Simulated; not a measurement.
Debugging a calculation of FePt$_{3}$

The input below was meant for crystalline FePt$_{3}$, with PBE, plane waves and PAW.

```yaml
crystal:
  lattice:
    - [3.864, 0.0, 0.0]
    - [0.0, 3.864, 0.0]
    - [0.0, 0.0, 3.864]
  atoms:
    - { symbol: Fe, position: [-0.0204683546, -0.0101481342, -0.0368590419], spin: 3.6 }
    - { symbol: Pt, position: [0.0650111264, 0.5047566993, 0.5335171076], spin: 0.42 }
    - { symbol: Pt, position: [0.5263414667, 0.0011684889, 0.5379556397], spin: 0.42 }
    - { symbol: Pt, position: [0.5194442758, 0.4598829651, -0.0357702232], spin: 0.42 }
basis:
  ecutwfc: 420
kpoints:
  mp_grid: { grid: [6, 6, 6] }
hamiltonian:
  xc: pbe
scf:
  occupations: { method: gaussian, width: 0.1 }
output:
  forces: true
  stress: true
  eigenvalues: true
  populations: true
magnetization:
  spin_polarized: true
relax:
  adjacent_minimum: "off"
  f_tol: 0.005
  max_steps: 3
  cell: { stress_tol: 0.05 }
```

Command:

```bash
dft run input.yaml --threads 1 --pin off --max-ram 2560MiB --backend cpu --events-out ev --progress --plain --runs-dir out
```

The program printed (HF is the Harris–Foulkes energy, dr2 the density residual in eV):

```text
relax step   1: F+E_penalty+E_count = -42048.77259076 eV  Δ(F+E_penalty+E_count) = +0.000e0 eV  max|allowed force component| = 5.819e0 eV/Å  Δτ_max = 0.0000 Å  P = +25.946 GPa  Ω = 57.691 Å³  (13 SCF iters, dr2 threshold 1.00e-7 eV, accepted)
Crystal: 4 atoms, lattice volume = 60.452 Å³
Basis set: ecut = 420 eV, 1203 PW (Γ), exchange–correlation on 54×54×54 points (8 copies of the dense FFT grid, shifted against one another)
Initial density: handed on by an earlier stage of this run
Starting moments: Σ|m| = 4.86 μB on 4 of 4 sites; this step starts from the density that it was given
spin=Collinear: Kerker preconditioning applied to the charge; magnetization (m = ρ↑ − ρ↓) channel mixes plain (no charge-response kernel on spin).
SCF 2 converged in 9 iterations: F = -42050.184772 eV  dr2 = 1.42e-7
relax step   2: F+E_penalty+E_count = -42050.18477175 eV  Δ(F+E_penalty+E_count) = -1.412e0 eV  max|allowed force component| = 7.060e-1 eV/Å  Δτ_max = 0.1956 Å  P = +0.141 GPa  Ω = 60.452 Å³  energy of the carried Pulay correction = -1.548e-3 eV  (9 SCF iters, dr2 threshold 4.00e-7 eV, accepted)
Crystal: 4 atoms, lattice volume = 59.717 Å³
Basis set: ecut = 420 eV, 1189 PW (Γ), exchange–correlation on 54×54×54 points (8 copies of the dense FFT grid, shifted against one another)
spin=Collinear: Kerker preconditioning applied to the charge; magnetization (m = ρ↑ − ρ↓) channel mixes plain (no charge-response kernel on spin).
SCF iter  13: F=-42050.303660 eV  HF=-42050.303660 eV  Δρ=6.02e-8 (↑1.82e-8 ↓6.02e-8) dr2=4.34e-12  dr2_m=2.91e-13  M=4.632 μB ∫|m|=4.787 μB
SCF iter  14: F=-42050.303660 eV  HF=-42050.303660 eV  Δρ=1.16e-8 (↑4.52e-9 ↓1.16e-8) dr2=1.25e-13  dr2_m=2.03e-14  M=4.632 μB ∫|m|=4.787 μB
SCF iter  15: F=-42050.303660 eV  HF=-42050.303660 eV  Δρ=1.13e-8 (↑4.59e-9 ↓1.13e-8) dr2=1.56e-13  dr2_m=7.09e-15  M=4.632 μB ∫|m|=4.787 μB
SCF 3 converged in 15 iterations: F = -42050.303660 eV  dr2 = 1.56e-13
relax step   3: F+E_penalty+E_count = -42050.30365955 eV  Δ(F+E_penalty+E_count) = -1.189e-1 eV  max|allowed force component| = 1.318e-2 eV/Å  Δτ_max = 0.1511 Å  P = +1.036 GPa  Ω = 59.717 Å³  energy of the carried Pulay correction = -1.143e-3 eV  (15 SCF iters, accepted)
Step failed. What follows is not a result of the run: it is the report of the last solve that finished, which converged after 15 SCF iterations.
Magnetization: 4.6321 μB (37.3161 up, 32.6839 down)
Absolute magnetization: 4.7877 μB (∫|ρ↑−ρ↓|, with the PAW one-centre terms)
Per-site moments (μB) at R_I (Å): [(3.3565, 1.1342), (0.4397, 1.1359), (0.4409, 1.1342), (0.4365, 1.1359)]
Free energy (F): -42050.303660 eV
E sigma→0 (E₀):  -42050.294834 eV
Entropy (-TS):   -0.017650 eV (-4.413 meV/atom)
Fermi energy:    21.302986 eV
--- Forces (eV/Å), atoms counted from 1 ---
  atom   1  Fe     0.01318203     0.00016811     0.01072827
  atom   2  Pt    -0.00638663     0.00417014    -0.00289329
  atom   3  Pt    -0.00816816    -0.00132018    -0.01288241
  atom   4  Pt     0.00137283    -0.00301800     0.00504741
--- Stress (GPa, compression-positive) ---
        0.825771      -0.172662       0.508203
       -0.172662       0.625718       0.160227
        0.508203       0.160227       1.390173
  P = ⅓ Tr σ = 0.9472 GPa (9.472 kbar)
```

Task: What is wrong, and how is it cured?

Result: The fault is a relaxation cut at too few steps. Forces or stress still stood over their tolerances at the last step allowed. The cure is more steps.

The change to the input:

```diff
 relax:
-  max_steps: 3
+  max_steps: 100
```

The mended run converges, with a pressure of -0.02 GPa, no gap, site moments (μB) Fe +3.36, Pt +0.44 (×3).

The mended run took 6.9 min on 1 thread of Intel(R) Xeon(R) Processor @ 2.70GHz, with other jobs on the host, peak memory 0.69 GiB.